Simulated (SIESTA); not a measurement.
FeSb2:

```xyz
6
Lattice="5.8230 0.0000 0.0000 0.0000 6.5230 0.0000 0.0000 0.0000 3.1940" Properties=species:S:1:pos:R:3 pbc="T T T"
Sb    1.8156    0.9374    1.5970
Sb    4.0074    5.5856    1.5970
Sb    4.7271    2.3241    0.0000
Sb    1.0959    4.1989    0.0000
Fe    2.9115    3.2615    1.5970
Fe    0.0000    0.0000    0.0000
```

Base run:

- Program: SIESTA 5.4.2
- Functional: PBEsol
- Potentials or basis: PseudoDojo 0.4 standard (PBEsol files)
- Basis: DZP (energy shift 0.003 Ry; two zetas on semicore shells)
- Grid cutoff: 800 Ry
- Energy shift: 0.003 Ry
- k mesh: 5 × 4 × 8
- Occupations: fermi-dirac, width 0.05 eV
- Spin: collinear spin, ferromagnetic start
- Starting moments: [0.0, 0.0, 0.0, 0.0, 3.0, 3.0] μB

Its results: band gap on the k mesh none (metal or under the smearing width); pressure -0.6 GPa; net moment 1.74 μB per cell; site moments Sb -0.14; Fe +1.14 μB; largest force 0.377 eV/Å.

Q: The run is repeated on the same cell with these changes: functional from PBEsol to LDA; potentials or basis from PseudoDojo 0.4 standard (PBEsol files) to PseudoDojo 0.4 standard (LDA files). What comes out?

A: Band gap on the k mesh none (metal or under the smearing width); pressure -4.1 GPa; net moment 1.23 μB per cell; site moments Sb -0.09; Fe +0.80 μB; largest force 0.438 eV/Å.

Caveats: short orbitals over semicore shells can move pressures by several GPa; spin-orbit coupling is left out, which moves the levels of the heavy elements; the basis of atomic orbitals isn't converged, which shifts pressures, moduli and gaps; only a ferromagnetic start was run, and an antiferromagnetic order may lie lower in energy.

Wall times with 6 atoms in the input: PBEsol band structure, 6.9 min; LDA band structure, 9.5 min. They ran on one thread of Arm Neoverse V2. Launch command of the longer: `siesta FeSb2.fdf > FeSb2.out 2>&1`. Each time covers all that its run computed. The hosts were shared, so the times are rough.
